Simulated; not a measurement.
# A run on ZrIr that went wrong

The input below was meant for crystalline ZrIr, with PBE, plane waves and PAW.

```yaml
crystal:
  lattice:
    - [1.755809286, 0.0, 0.0]
    - [0.0, 1.755809286, 0.0]
    - [0.0, 0.0, 1.755809286]
  atoms:
    - { symbol: Zr, position: [0.5, 0.5, 0.5] }
    - { symbol: Ir, position: [0.0, 0.0, 0.0] }
basis:
  ecutwfc: 420
kpoints:
  mp_grid: { grid: [12, 12, 12] }
hamiltonian:
  xc: pbe
scf:
  occupations: { method: gaussian, width: 0.1 }
output:
  forces: true
  stress: true
  eigenvalues: true
```

Output, shortened (HF is the Harris–Foulkes energy, dr2 the density residual in eV):

```text
Pseudopotential: Zr, paw, valence charge 12, recommended cutoff 420 eV (normal)
Pseudopotential: Ir, paw, valence charge 17, recommended cutoff 420 eV (normal)
Crystal: 2 atoms, lattice volume = 5.413 Å³
Basis set: ecut = 420 eV, 93 PW (Γ), exchange–correlation on 24×24×24 points (8 copies of the dense FFT grid, shifted against one another)
Bands: 19, of which v1, the nominal top of the filled ones, is band 15 counted from 1 (14 counted from 0)
Symmetry: 48 space group operations
Space group: Pm-3m (ITA 221), of the structure as read, at distance tolerance 1.8e-5 Å
k-points: 84 of 1728
Initial density: superposition of atomic densities, corrected by the library's trained network
SCF iter   1: HF=-15849.955665 eV  Δρ=2.99e0  dr2=1.88e2
SCF iter   2: HF=-15780.379407 eV  Δρ=1.07e0  dr2=7.95e0
SCF iter   3: HF=-15781.439139 eV  Δρ=3.92e-1  dr2=1.04e0
SCF iter   4: HF=-15781.564884 eV  Δρ=1.27e-2  dr2=2.15e-3
SCF iter   5: HF=-15781.563821 eV  Δρ=1.24e-3  dr2=1.64e-5
SCF iter   6: HF=-15781.563767 eV  Δρ=1.42e-4  dr2=4.87e-7
SCF iter   7: F=-15781.563767 eV  HF=-15781.563767 eV  Δρ=9.09e-6  dr2=9.02e-10
Error: refused after 7 iterations: one_centre_occupation = 2.81e0 (threshold 2.00e0); read on the Ir atom at site 1 (counted from 0), in its partial waves of l = 1. The loop had accepted its state. The figure is how many electrons the atom's PAW partial-wave expansion lays in one spin orbital inside its sphere …
```

Problem. What is wrong, and how is it cured?

Solution. The fault is lattice vectors converted from bohr twice. Every length is 0.529 of its true value, so the cell is crushed to 15 % of its volume. The cure is the vectors in angstrom.

The change to the input:

```diff
 crystal:
   lattice:
-    - [1.755809286, 0.0, 0.0]
-    - [0.0, 1.755809286, 0.0]
-    - [0.0, 0.0, 1.755809286]
+    - [3.318, 0.0, 0.0]
+    - [0.0, 3.318, 0.0]
+    - [0.0, 0.0, 3.318]
```

The mended run converges, with a pressure of -2.26 GPa, no gap.

Timing: of two timed runs behind this (inputs of 2 atoms; 1 unconverged or failed), the shorter lasted 0.61 s of wall time and the longer 1.6 s, on 2 threads (processor not recorded). The program was a development build.
